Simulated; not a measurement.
**CoPd under changes of volume**

One of the cells (13.473 Å³/atom); the others are scaled copies at fixed shape and fractional positions:

```
CELL_PARAMETERS angstrom
1.34593 0.77707 4.29392
-1.34593 0.77707 4.29392
0.00000 -1.55415 4.29392
ATOMIC_POSITIONS crystal
Pd 0.50000 0.50000 0.50000
Co 0.00000 0.00000 0.00000
```

The cell comes from a database or a generator and needn't be the stable form of this composition.

| Quantity | Value |
| --- | --- |
| Program | unnamed code |
| Functional | LDA |
| Potentials or basis | built-in PAW |
| Cutoff | 420 eV (not typed: the program's choice for these potentials) |
| k mesh | 11 × 11 × 11 |
| Occupations | fermi-dirac, width 0.05 eV |
| Spin | collinear spin, ferromagnetic start |
| Starting moments | [0.0, 2.0] μB |

```csv
volume (Å³/atom),energy over the lowest point (meV/atom),pressure (GPa),moment (μB per cell)
12.665,0.00,-5.2,2.14
12.934,12.33,-9.3,2.15
13.203,31.24,-13.0,2.16
13.473,55.93,-16.2,2.17
13.742,?,?,?
14.012,119.92,-21.5,2.18
14.281,157.98,-23.6,2.18
```

Problem. What does the run at 13.742 Å³/atom give?

Solution. Energy over the lowest point 85.71 meV/atom; pressure -19.0 GPa; moment 2.17 μB per cell.

Worked out: A Birch-Murnaghan fit of order 3 (a polynomial in V^(-2/3)) to the other rows has its minimum at 12.37 Å³/atom, just outside them, with B0 = V·E''(V) = 233 GPa and B' = 4.8 at fixed shape and positions, which overstates the stiffness. It gives 85.64 meV/atom at 13.742 Å³/atom, against the run's 85.71, and -dE/dV = -19.1 GPa, against -19.0. A straight line through the other rows of the moment, of slope 0.0254 μB per Å³/atom, gives 2.17 μB, against the run's 2.17.

Energies are extrapolated to zero smearing.

Caveats: the PAW data sets come from PBE, with cores solved anew for the run's functional, which leaves a small shift of forces and pressure.

Time and hardware: 7 timed runs behind this (LDA single point; inputs of 2 atoms) took 13 to 18 s of wall time each (median 16 s), on one thread of Intel Xeon at 2.3 GHz. Launch command: `dft run input.yaml --threads 1 --pin off --max-ram 3584MiB --backend cpu --events-out ev --progress --plain --runs-dir out`. The hosts were shared with other jobs. The program was a development build.
